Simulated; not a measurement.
## Two states of NiF2

```
Ni F
1.0
     4.63568    0.00000    0.00000
     0.00000    4.63568    0.00000
     0.00000    0.00000    3.07371
Ni F
2 4
Cartesian
  0.0000 0.0000 0.0000
  2.3178 2.3178 1.5369
  1.4000 1.4000 0.0000
  0.9179 3.7178 1.5369
  3.2357 3.2357 0.0000
  3.7178 0.9179 1.5369
```

The numbers come from plane-wave PAW DFT: PBE, with U_eff = 3.5 eV on Ni d (all-electron-ortho-atomic projectors), 420 eV, 5×5×8 Γ-centred k points, fermi-dirac occupations (width 0.1 eV). Nothing was relaxed.

State A: Ni1 up, Ni2 down (collinear spin). State B: Ni1 up, Ni2 up (collinear spin).

Problem. Compare the two self-consistent states.

Solution. State A is lower by 11.0 meV an atom at zero smearing.

```tsv
state	free energy (meV/atom)	largest moment in a small sphere (μB)	net moment (μB/cell)	gap on mesh (eV)	pressure (GPa)	largest force (eV/Å)
A	0.0	1.70	0.00	3.77	7.1	0.06
B	11.0	1.72	4.00	3.07	7.5	0.09
```

Origin: a database entry at a rescaled volume. Caveats: gaps of Fe, Co and Ni magnets come out low on these datasets; an odd or shifted mesh can miss the band edges, so this level's true gap may be smaller.

Of two timed runs behind this (inputs of 6 atoms), the shorter needed 47 s of wall time and the longer 64 s, on one thread (processor not recorded). The program was a development build.
